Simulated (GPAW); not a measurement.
Runs of GPAW 26.7.0 on In. Symmetry: I4/mmm, No. 139, tetragonal system. Conventional cell: a = 3.251 Å, b = 3.251 Å, c = 4.947 Å, α = 90.00°, β = 90.00°, γ = 90.00°. In (site symmetry 4/mmm) has 12 In at 3.25 to 3.38 Å as nearest neighbours. 

| level | gap on the mesh (eV) | pressure (GPa) | relaxed volume (Å³/atom) |
| --- | --- | --- | --- |
| PBEsol+D3 | none | -0.1 | 24.74 |
| PBEsol+D3(BJ) | none | 0.0 | (b) |
| PBEsol+D4 | none | 0.0 | 24.67 |
| PBEsol | none | 0.0 | (a) |
| PBEsol+D3(BJ)+ATM | none | 0.0 | 24.25 |

Alike in all rows: task relaxation of cell and atoms; potentials or basis PAW data sets generated in the run's folder for this functional, pw; no spin polarisation; cell relaxed; k mesh 10 × 10 × 10; cutoff (eV) 600; smearing fermi-dirac 0.05 eV.

Question: Estimate the missing entries.

Answer: (a) 25.36; (b) 24.15.

Caveats: the real-space grid changes only in steps as the cell moves; pairwise dispersion overbinds metals, which lowers pressure and volume (some runs).

A k mesh can miss the band edges, and the runs leave out spin-orbit coupling on In.

A gap of «none» marks a metal or a gap under the smearing width.

Timing: 5 timed runs behind this took 68 s to 1.9 min of wall time each (median 95 s), on one thread of Arm Neoverse V2. Of these: PBEsol cell relaxation, 68 s; PBEsol+D3 cell relaxation, 81 s; PBEsol+D4 cell relaxation, 95 s; PBEsol+D3(BJ) cell relaxation, 1.8 min. The times give a sense of scale, and aren't a controlled comparison. The hosts were shared with other jobs.
